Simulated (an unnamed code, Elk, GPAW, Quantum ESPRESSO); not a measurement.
## Fitting the LDA energy curve of Ta

The structure is cubic, space group Fm-3m (No. 225). Conventional cell: a = 4.220 Å, b = 4.220 Å, c = 4.220 Å, α = 90.00°, β = 90.00°, γ = 90.00°. Ta (site symmetry m-3m) has 12 Ta at 2.98 Å as nearest neighbours.

This isn't the form of Ta at room conditions, which is bcc.

The cell was scaled at fixed shape and fractions and run with GPAW, the program's PAW data sets (release 1.2.1) made for this functional, cutoff 600 eV; LDA, k mesh 11 × 11 × 11 on the cell of 1 atom, fermi-dirac occupations of 0.05 eV, no spin polarisation, no spin-orbit coupling. Energies are those that the program minimises, any entropy of the smearing included. For a metal such a mesh isn't converged to the digits shown.

| V (Å³/atom) | energy over the lowest row (meV/atom) |
| --- | --- |
| 17.6606 | 0.00 |
| 18.0363 | 2.58 |
| 18.4121 | ? |
| 18.7879 | 35.37 |
| 19.1636 | 63.96 |
| 19.5394 | 99.72 |
| 19.9151 | 141.98 |

**Question.** Fit the third-order Birch-Murnaghan form, give V0, B0 and B′, and predict the energy left open.

**Answer.** With y = (V0/V)^(2/3), E = E0 + (9 V0 B0/16) [(y - 1)³ B′ + (y - 1)² (6 - 4y)]. Least squares through the rows shown give V0 = 17.7509 Å³/atom, E0 = -0.30 meV, B0 = 205.4 GPa (1 eV/Å³ = 160.218 GPa) and B′ = 3.47, with a largest miss of 0.01 meV. At V = 18.4121 the form with these constants gives 14.65 meV; the run gave 14.65 meV an atom. Other set-ups at this level, from all their volumes (Å³/atom, GPa): Elk, all-electron APW+lo, large basis: V0 17.753, B0 204.3; the unnamed code, all-electron LAPW, scalar-relativistic: V0 17.756, B0 204.4; Quantum ESPRESSO, GBRV 1.5 LDA: V0 17.772, B0 207.1.

Wall time: LDA equation of state in the unnamed code, 49 s on one thread, on Arm Neoverse V1 or Arm Neoverse V2. Time covers all that its run computed. The hosts were shared, so the times are rough. The unnamed code was a development build. The version of Quantum ESPRESSO was 7.5.
